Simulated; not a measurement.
**Ba on a Zn site in ZnSe**

All numbers are calculated (PBEsol, no spin polarisation, no spin-orbit coupling; PAW set soft_2, 420 eV, k-mesh 2×2×2 shifted by half a step), not measured.

The relaxed host crystal (Kohn–Sham gap 1.24 eV):

```
Zn Se
1.0
     0.00000    2.81662    2.81662
     2.81662    0.00000    2.81662
     2.81662    2.81662    0.00000
Zn Se
1 1
Direct
  0.00000 0.00000 0.00000
  0.75000 0.75000 0.75000
```

Supercell of 32 atoms, rows of the matrix [[-1,3,-1],[3,-1,-1],[-1,-1,-1]] times the cell vectors; Ba on a Zn site at (0.000, 0.000, 0.000) in fractions of the cell above. Atoms are relaxed at the host's cell.

Task: How does the lattice relax around the defect, and where do the electrons go?

Result: Distances from the Ba atom (Å), by shell of the perfect crystal:

```
shell  perfect crystal  relaxed, charge 0
 4 Se             2.44               2.96
```

| charge | gap of the cell on the mesh (eV) | carriers |
| --- | --- | --- |
| 0 | 2.83 | none in the bands |

On this mesh the host's own supercell has a gap of 3.15 eV.

Formation energy of the neutral defect: -0.65 eV, taking atoms from and to the elements' standard states (no corrections for gases), so it belongs to those chemical potentials alone.

A negative value doesn't mean that the atoms enter by themselves: with the elements as reservoirs, compounds of them would form first.

Relaxed cell at charge 0:

```
ZnSe Ba_Zn charge 0
1.0
     5.6332   -5.6332    5.6332
    -5.6332    5.6332    5.6332
    -5.6332   -5.6332   -5.6332
Ba Zn Se
1 15 16
Direct
  0.2500 0.7500 0.0000
  0.5060 0.7500 0.7430
  0.7500 0.7500 0.5000
  0.9930 0.0060 0.0000
  0.2500 0.0060 0.7430
  0.9930 0.7500 0.2560
  0.7500 0.2500 0.0000
  0.5070 0.0070 0.5130
  0.7630 0.0070 0.2570
  0.9940 0.2370 0.7440
  0.5060 0.4930 0.0000
  0.2500 0.2500 0.5000
  0.7370 0.4940 0.7440
  0.5070 0.2630 0.2570
  0.9940 0.4940 0.4870
  0.2500 0.4930 0.2560
  0.2500 0.0536 0.0000
  0.5022 0.0022 0.7578
  0.7445 0.9922 0.4945
  0.9978 0.2555 0.0000
  0.2500 0.2555 0.7478
  0.0078 0.0022 0.2522
  0.7555 0.4978 0.0000
  0.4922 0.2445 0.4945
  0.7445 0.2445 0.2422
  0.9464 0.4464 0.6964
  0.5536 0.7500 0.0000
  0.2500 0.4978 0.5055
  0.7555 0.7500 0.7478
  0.5022 0.5078 0.2522
  0.9978 0.7500 0.5055
  0.2500 0.7500 0.3036
```

Caveats: semilocal functionals make gaps too small, which shifts levels too; small supercell, so energies and levels can be off by tenths of an eV; the atoms kept the symmetry of the start, so a distorted state could lie lower.

Time and hardware: 4 of the runs behind this (inputs of 2 to 32 atoms) took 1.4 to 97 s of wall time each, on 8 threads of Arm Neoverse V1. Of these: PBEsol cell relaxation (2 atoms), 2.8 s; PBEsol single point (32 atoms), 15 s; PBEsol relaxation (32 atoms), 97 s. Launch command: `dft run input.yaml --threads 8 --pin off --max-ram 16384MiB --backend cpu --events-out ev --progress --plain --runs-dir out`. Each time covers all that its run computed. The machines were shared with other jobs. The program was a development build.
